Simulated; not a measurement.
# An input for Na₄CoO₃

The cell (16 atoms) is Na₄CoO₃ in the coordinates of a database entry, unrelaxed (space group Cc). Forces or pressure are large there, so the entry is far from the computed equilibrium and may be faulty or of a sample under other conditions. Source: COD entry 1523213; the sample's temperature and pressure aren't taken into account, and it need not be the stable phase.

Method: DFT, r2SCAN, PAW, plane waves, scalar-relativistic.

```yaml
crystal:
  lattice:
    - [5.4965, -2.8745, 0.0]
    - [5.4965, 2.8745, 0.0]
    - [-3.30158, 0.0, 7.42943]
  atoms:
    - { symbol: Na, position: [0.99, 0.304, 0.491] }
    - { symbol: Na, position: [0.304, 0.99, 0.991] }
    - { symbol: O, position: [0.329, 0.335, 0.13] }
    - { symbol: O, position: [0.335, 0.329, 0.63] }
    - { symbol: Na, position: [0.629, 0.937, 0.658] }
    - { symbol: Na, position: [0.937, 0.629, 0.158] }
    - { symbol: Co, position: [0.3607, 0.6627, 0.2918] }
    - { symbol: Co, position: [0.6627, 0.3607, 0.7918] }
    - { symbol: O, position: [0.021, 0.915, 0.346] }
    - { symbol: O, position: [0.915, 0.021, 0.846] }
    - { symbol: Na, position: [0.102, 0.744, 0.571] }
    - { symbol: Na, position: [0.744, 0.102, 0.071] }
    - { symbol: O, position: [0.647, 0.679, 0.359] }
    - { symbol: O, position: [0.679, 0.647, 0.859] }
    - { symbol: Na, position: [0.559, 0.135, 0.4] }
    - { symbol: Na, position: [0.135, 0.559, 0.9] }
hamiltonian:
  xc: r2scan
  pseudopotentials: { kind: paw }
basis:
  ecutwfc: 500
kpoints:
  mp_grid: { grid: [3, 3, 2] }
scf:
  occupations: { method: fermi_dirac, width: 0.05 }
  lower_state_search: "off"
  algorithm: density_mixing
  max_iter: 60
  mixing: { algorithm: anderson, ndim: 8, beta: 1.5 }
output:
  forces: true
  stress: true
```

A semilocal functional without U tends to delocalise d and f electrons, and can give a metal where the real compound is an insulator. Spin is off, though the compound may be magnetic.

The run was started with:
```sh
dft run input.yaml --threads 2 --pin off --max-ram 5120MiB --backend cpu --events-out ev --progress --plain --runs-dir out
```

Machine: 2 threads of Intel(R) Xeon(R) 6975P-C (Granite Rapids) (shared host).

Question: Does the program run this input?

Answer: No, it refuses it: invalid value for `scf.mixing.beta`: must be finite and in (0, 1]; got 1.5

Question: What has to change?

Answer: The setting at fault is “Anderson, β 1.5, history 8”: with the default settings (MSR1 mixing, preconditioner LDOS) the same cell converges in 18 iterations, with no gap on the k-mesh. Changes that cure it: β lowered to 0.375 (20 iterations).
